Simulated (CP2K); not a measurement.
# TiSe (P6_3/mmc) in CP2K: reference runs

Aim: a first look at TiSe with PBE, on the cell as given and on a disturbed one, then over a range of volumes.

All numbers are computed with CP2K 2026.2; they aren't measurements. Logs are shortened: lines on timing, memory, paths and dates and some standing lists are left out, and cuts for length are marked.

**1. The crystal as given**

The structure is hexagonal, space group P6_3/mmc (No. 194). Conventional cell: a = 3.559 Å, b = 3.559 Å, c = 6.220 Å, α = 90.00°, β = 90.00°, γ = 120.00°. Se (site symmetry -6m2) has 6 Ti at 2.58 Å as nearest neighbours. Ti (site symmetry -3m) has 6 Se at 2.58 Å as nearest neighbours.

**2. Single point, PBE**

tise_scf.inp

```
&GLOBAL
  PROJECT tise_scf
  RUN_TYPE ENERGY_FORCE
  PRINT_LEVEL LOW
&END GLOBAL
&FORCE_EVAL
  METHOD QS
  STRESS_TENSOR ANALYTICAL
  &DFT
    BASIS_SET_FILE_NAME BASIS_MOLOPT_UZH
    POTENTIAL_FILE_NAME POTENTIAL_UZH
    &MGRID
      CUTOFF 450
      REL_CUTOFF 60
      NGRIDS 5
    &END MGRID
    &QS
      METHOD GPW
      EPS_DEFAULT 1.0E-10
    &END QS
    &KPOINTS
      SCHEME MONKHORST-PACK 9 9 5
      GAMMA_CENTERED T
      SYMMETRY T
      SYMMETRY_BACKEND SPGLIB
    &END KPOINTS
    &SCF
      SCF_GUESS ATOMIC
      EPS_SCF 1.0E-6
      MAX_SCF 100
      ADDED_MOS 20
      CHOLESKY OFF
      EPS_EIGVAL 1.0E-7
      &DIAGONALIZATION ON
        ALGORITHM STANDARD
      &END DIAGONALIZATION
      &MIXING ON
        METHOD BROYDEN_MIXING
        ALPHA 0.4
        BETA 1.5
        NBUFFER 8
      &END MIXING
      &SMEAR ON
        METHOD FERMI_DIRAC
        ELECTRONIC_TEMPERATURE [K] 580.226
      &END SMEAR
    &END SCF
    &XC
      &XC_FUNCTIONAL PBE
      &END XC_FUNCTIONAL
    &END XC
    &PRINT
      &KPOINTS ON
      &END KPOINTS
      &MULLIKEN ON
      &END MULLIKEN
      &MO ON
        ENERGIES T
        OCCUPATION_NUMBERS T
        &EACH
          QS_SCF 0
        &END EACH
        ADD_LAST NUMERIC
      &END MO
      &LOWDIN ON
      &END LOWDIN
      &HIRSHFELD ON
        SHAPE_FUNCTION DENSITY
      &END HIRSHFELD
    &END PRINT
  &END DFT
  &SUBSYS
    &CELL
      A 3.5590000000 0.0000000000 0.0000000000
      B -1.7795000000 3.0821844121 0.0000000000
      C 0.0000000000 0.0000000000 6.2200000000
      PERIODIC XYZ
    &END CELL
    &COORD
      SCALED
      Se  0.6666666667 0.3333333333 0.7500000000
      Se  0.3333333333 0.6666666667 0.2500000000
      Ti  0.0000000000 0.0000000000 0.5000000000
      Ti  0.0000000000 0.0000000000 0.0000000000
    &END COORD
    &KIND Se
      BASIS_SET TZVP-MOLOPT-PBE-GTH-q6
      POTENTIAL GTH-PBE-q6
    &END KIND
    &KIND Ti
      BASIS_SET TZVP-MOLOPT-PBE-GTH-q12
      POTENTIAL GTH-PBE-q12
    &END KIND
    &PRINT
      &ATOMIC_COORDINATES ON
      &END ATOMIC_COORDINATES
      &CELL ON
      &END CELL
    &END PRINT
  &END SUBSYS
  &PRINT
    &FORCES ON
    &END FORCES
    &STRESS_TENSOR ON
    &END STRESS_TENSOR
  &END PRINT
&END FORCE_EVAL
```

Potentials or basis: POTENTIAL_UZH Se GTH-PBE-q6, Ti GTH-PBE-q12; TZVP-MOLOPT-PBE-GTH basis.

Started as:

```
$ OMP_NUM_THREADS=1 cp2k.psmp -i tise_scf.inp -o tise_scf.out
```

tise_scf.out:

```text

 CP2K| version string:                                       CP2K version 2026.2
 CP2K| Input file name                                              tise_scf.inp

 GLOBAL| Force Environment number                                              1
 GLOBAL| Basis set file name                                    BASIS_MOLOPT_UZH
 GLOBAL| Potential file name                                       POTENTIAL_UZH
 GLOBAL| MM Potential file name                                     MM_POTENTIAL
 GLOBAL| Coordinate file name                                      __STD_INPUT__
 GLOBAL| Method name                                                        CP2K
 GLOBAL| Project name                                                   tise_scf
 GLOBAL| Run type                                                   ENERGY_FORCE
 GLOBAL| FFT library                                                       FFTW3
[... 6 lines left out ...]
 GLOBAL| Total number of message passing processes                             1
 GLOBAL| Number of threads for this process                                    1
 GLOBAL| CPU model name                          Intel(R) Xeon(R) Platinum 8488C

 CELL| Volume [angstrom^3]:                                            68.230255
 CELL| Vector a [angstrom]:       3.559     0.000     0.000   |a| =     3.559000
 CELL| Vector b [angstrom]:      -1.780     3.082     0.000   |b| =     3.559000
 CELL| Vector c [angstrom]:       0.000     0.000     6.220   |c| =     6.220000
 CELL| Angle (b,c), alpha [degree]:                                    90.000000
 CELL| Angle (a,c), beta  [degree]:                                    90.000000
 CELL| Angle (a,b), gamma [degree]:                                   120.000000
 CELL| Numerically orthorhombic:                                              NO
 CELL| Periodicity                                                           XYZ

 CELL_REF| Volume [angstrom^3]:                                        68.230255
 CELL_REF| Vector a [angstrom     3.559     0.000     0.000   |a| =     3.559000
 CELL_REF| Vector b [angstrom    -1.780     3.082     0.000   |b| =     3.559000
 CELL_REF| Vector c [angstrom     0.000     0.000     6.220   |c| =     6.220000
 CELL_REF| Angle (b,c), alpha [degree]:                                90.000000
 CELL_REF| Angle (a,c), beta  [degree]:                                90.000000
 CELL_REF| Angle (a,b), gamma [degree]:                               120.000000
 CELL_REF| Numerically orthorhombic:                                          NO
 CELL_REF| Periodicity                                                       XYZ
[... 10 lines left out ...]

  Total number of            - Atomic kinds:                                   2
                             - Atoms:                                          4
                             - Shell sets:                                     4
                             - Shells:                                        36
                             - Primitive Cartesian functions:                 20
                             - Cartesian basis functions:                    118
                             - Spherical basis functions:                    104

  Maximum angular momentum of- Orbital basis functions:                        3
                             - Local part of the GTH pseudopotential:          2
                             - Non-local part of the GTH pseudopotential:      4

 MODULE QUICKSTEP: ATOMIC COORDINATES IN ANGSTROM

   Atom Kind Element         X             Y             Z       Z(eff)     Mass
      1    1 Se   34      1.779500      1.027395      4.665000   6.0000  78.9600
      2    1 Se   34     -0.000000      2.054790      1.555000   6.0000  78.9600
      3    2 Ti   22      0.000000      0.000000      3.110000  12.0000  47.8670
      4    2 Ti   22      0.000000      0.000000      0.000000  12.0000  47.8670

 SCF PARAMETERS         Density guess:                                    ATOMIC
[... 9 lines left out ...]
                        --------------------------------------------------------
                        level_shift [a.u.]:                             0.000000
                        added MOs                                        20    0
                        --------------------------------------------------------
                        Mixing method:                            BROYDEN_MIXING
                                                charge density mixing in g-space
                        --------------------------------------------------------
                        Smear method:                                FERMI_DIRAC
                        Electronic temperature [K]:                        580.2
                        Electronic temperature [a.u.]:                  1.84E-03
[... 22 lines left out ...]
 BRILLOUIN|     6           0.02963       -0.44444       -0.33333        0.00000
[... 28 lines left out ...]
 BRILLOUIN|    35           0.00494        0.00000        0.00000       -0.20000
 BRILLOUIN|    36           0.00247        0.00000        0.00000        0.00000
 *******************************************************************************

 Extrapolation method: initial_guess

 Number of electrons:                                                         36
 Number of occupied orbitals:                                                 18
 Number of molecular orbitals:                                                38

 Number of orbital functions:                                                104
 Number of independent orbital functions:                                    104

 SCF WAVEFUNCTION OPTIMIZATION

  Step     Update method      Time    Convergence         Total energy    Change
  ------------------------------------------------------------------------------
     1 NoMix/Diag. 0.40E+00    5.0     1.06128022      -136.0908540170 -1.36E+02
     2 Broy./Diag. 0.40E+00    4.4     0.01324400      -135.5651245971  5.26E-01
     3 Broy./Diag. 0.40E+00    4.4     0.01806521      -135.2058658897  3.59E-01
     4 Broy./Diag. 0.40E+00    4.3     0.01293335      -135.0525437721  1.53E-01
     5 Broy./Diag. 0.40E+00    4.3     0.00350283      -135.1310044706 -7.85E-02
     6 Broy./Diag. 0.40E+00    4.2     0.00295475      -135.1314362259 -4.32E-04
     7 Broy./Diag. 0.40E+00    4.3     0.00131496      -135.1354944179 -4.06E-03
     8 Broy./Diag. 0.40E+00    4.2     0.00018078      -135.1391566166 -3.66E-03
     9 Broy./Diag. 0.40E+00    4.6     0.00014414      -135.1399919765 -8.35E-04
    10 Broy./Diag. 0.40E+00    4.6     0.00002388      -135.1403711214 -3.79E-04
    11 Broy./Diag. 0.40E+00    4.4     0.00002972      -135.1404496263 -7.85E-05
    12 Broy./Diag. 0.40E+00    4.3     0.00000318      -135.1404590632 -9.44E-06
    13 Broy./Diag. 0.40E+00    4.4     0.00000130      -135.1404443045  1.48E-05
    14 Broy./Diag. 0.40E+00    4.3     0.00000016      -135.1404402749  4.03E-06

  *** SCF run converged in    14 steps ***

  Electronic density on regular grids:        -35.9999999979        0.0000000021
  Core density on regular grids:               35.9999999968       -0.0000000032
  Total charge density on r-space grids:       -0.0000000011
  Total charge density g-space grids:          -0.0000000011

  Overlap energy of the core charge distribution:               0.00000000000370
  Self energy of the core charge distribution:               -253.04302081107306
  Core Hamiltonian energy:                                     63.75730984131262
  Hartree energy:                                              73.17579824579425
  Exchange-correlation energy:                                -19.02927728209972
  Electronic entropic energy:                                  -0.00125026897190
  Fermi energy:                                                 0.39311443147171

  Total energy:                                              -135.14044027486861
  Total energy (extrapolated to T->0):                       -135.13981514038267

 MO| EIGENVALUES AND OCCUPATION NUMBERS FOR K POINT 1
 MO|
 MO|  Index      Eigenvalue [a.u.]        Eigenvalue [eV]             Occupation
 MO|      1              -1.714761             -46.661032               2.000000
 MO|      2              -1.714530             -46.654741               2.000000
 MO|      3              -0.847808             -23.070022               2.000000
 MO|      4              -0.847351             -23.057587               2.000000
 MO|      5              -0.845499             -23.007198               2.000000
 MO|      6              -0.845167             -22.998151               2.000000
[... 602 lines left out ...]
 MO|     37               0.977604              26.601955               0.000000
 MO|     38               1.028442              27.985318               0.000000
 MO| Sum:                                                              36.052929
 MO| E(Fermi):            0.393114 a.u.         10.697188 eV

 [... the levels of further k-points ...]

 !-----------------------------------------------------------------------------!
                     Mulliken Population Analysis

 #  Atom  Element  Kind  Atomic population                           Net charge
       1     Se       1          5.743220                              0.256780
       2     Se       1          5.743220                              0.256780
       3     Ti       2         12.256780                             -0.256780
       4     Ti       2         12.256780                             -0.256780
 # Total charge                             36.000000                  0.000000

 !-----------------------------------------------------------------------------!

 !-----------------------------------------------------------------------------!
                           Hirshfeld Charges

  #Atom  Element  Kind  Ref Charge     Population                    Net charge
      1       Se     1       6.000          6.054                        -0.054
      2       Se     1       6.000          6.054                        -0.054
      3       Ti     2      12.000         11.946                         0.054
      4       Ti     2      12.000         11.946                         0.054

  Total Charge                                                           -0.000
 !-----------------------------------------------------------------------------!

 LOWDIN POPULATION ANALYSIS

 #  Atom  Element  Kind  Atomic population                           Net charge
       1     Se       1          4.742205                              1.257795
       2     Se       1          4.742205                              1.257795
       3     Ti       2         13.200343                             -1.200343
       4     Ti       2         13.315247                             -1.315247
 # Total charge                             36.000000                  0.000000

 ENERGY| Total FORCE_EVAL ( QS ) energy [hartree]           -135.140439653437340

 FORCES| Atomic forces [hartree/bohr]
 FORCES|   Atom     x               y               z               |f|
 FORCES|      1 -1.17294818E-07  1.07657914E-07  1.70478732E-07   2.33262296E-07
 FORCES|      2  1.17052618E-07 -1.07528243E-07 -1.69057657E-07   2.32043379E-07
 FORCES|      3  1.48021104E-10 -9.21897241E-10 -1.60989619E-10   9.47482152E-10
 FORCES|      4  8.81967655E-11  8.01993651E-10 -1.25652886E-09   1.49326396E-09
 FORCES| Sum    -5.98158497E-12  9.76805730E-12  3.55594157E-12
 FORCES| Total atomic force                                       1.19932907E-11

 STRESS| Analytical stress tensor [bar]
 STRESS|                        x                   y                   z
 STRESS|      x        2.19367679680E+04   1.50023635133E+01  -2.97600467224E-03
 STRESS|      y        1.50023635133E+01   2.19539106646E+04   1.54234312917E-02
 STRESS|      z       -2.97600467224E-03   1.54234312917E-02   1.20402605664E+05
 STRESS| 1/3 Trace                                             5.47644280989E+04
 STRESS| Determinant                                           5.79856082295E+13

 STRESS| Eigenvectors and eigenvalues of the analytical stress tensor [bar]
 STRESS|                        1                   2                   3
 STRESS| Eigenvalues   2.19280610374E+04   2.19626175952E+04   1.20402605664E+05
 STRESS|      x           0.864892048046      0.501957911807     -0.000000030200
 STRESS|      y          -0.501957911807      0.864892048046      0.000000156660
 STRESS|      z           0.000000104756     -0.000000120335      1.000000000000
```

Wall time 74 s (1 thread of Intel Xeon Platinum 8488C (Sapphire Rapids), shared host); peak memory 0.46 GiB.

Results:

- Free energy: -3677.3584 eV
- Pressure: 5.5 GPa
- Band gap on the k mesh: none (metal or under the smearing width)
- Mulliken charges: Se +0.26; Ti -0.26 e
- Hirshfeld charges: Se -0.05; Ti +0.05 e

Stress tensor (GPa, compression positive):
```
 2.19  0.00  0.00
 0.00  2.20  0.00
 0.00  0.00 12.04
```

Levels at points of the mesh, in eV from the Fermi level:
```csv
k point,band 14,band 15,band 16,band 17,band 18,band 19,band 20,band 21,band 22,band 23
"(0.00, 0.00, 0.00)",-2.36,-1.90,-1.70,-1.70,-0.47,-0.47,-0.44,-0.44,1.18,1.18
```

Caveat: Mulliken charges move with the basis; the basis of atomic orbitals isn't converged, which shifts pressures, moduli and gaps.

(Part 1 of 3 ends here.)
